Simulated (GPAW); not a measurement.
Hf:

```
Hf
1.0
     3.19670    0.00000    0.00000
    -1.59835    2.76842    0.00000
     0.00000    0.00000    5.05780
Hf
2
Direct
  0.66667 0.33333 0.75000
  0.33333 0.66667 0.25000
```

* Program: GPAW 26.7.0
* Task: relaxation of cell and atoms
* Functional: PBEsol
* Dispersion: D4
* Potentials or basis: PAW data sets generated in the run's folder for this functional
* Cutoff: 600 eV
* Basis: pw
* k mesh: 8 × 8 × 5
* Occupations: fermi-dirac, width 0.05 eV
* Spin: no spin polarisation

At the start: pressure -4.1 GPa; volume 22.38 Å³/atom.

How do energy, volume and symmetry change on relaxing?

Over 3 steps the energy falls by 10.4 meV/atom and the volume is 21.55 Å³/atom (-3.7 %); space group P6_3/mmc (No. 194, to 0.05 Å).

Step by step:
```csv
step,energy change (eV),largest force (eV/Å),pressure (GPa),volume (Å³)
1,0.0000,0.0000,-4.12,44.76
2,-0.0116,0.0000,-2.81,44.21
3,-0.0209,0.0000,0.09,43.09
```

Final structure:
```cif
data_structure
_symmetry_space_group_name_H-M 'P 1'
_symmetry_Int_Tables_number 1
_cell_length_a 3.1575
_cell_length_b 3.1575
_cell_length_c 4.9911
_cell_angle_alpha 90.000
_cell_angle_beta 90.000
_cell_angle_gamma 120.000
_cell_volume 43.09
loop_
_atom_site_label
_atom_site_type_symbol
_atom_site_fract_x
_atom_site_fract_y
_atom_site_fract_z
_atom_site_occupancy
Hf1 Hf 0.66667 0.33333 0.75000 1
Hf2 Hf 0.33333 0.66667 0.25000 1
```

Caveat: the real-space grid changes only in steps as the cell moves; pairwise dispersion overbinds metals, which lowers pressure and volume.

Timing: the PBEsol+D4 cell relaxation behind this (2 atoms in its input) needed 69 s (wall time) on one thread of Arm Neoverse V1. The host was shared with other jobs.
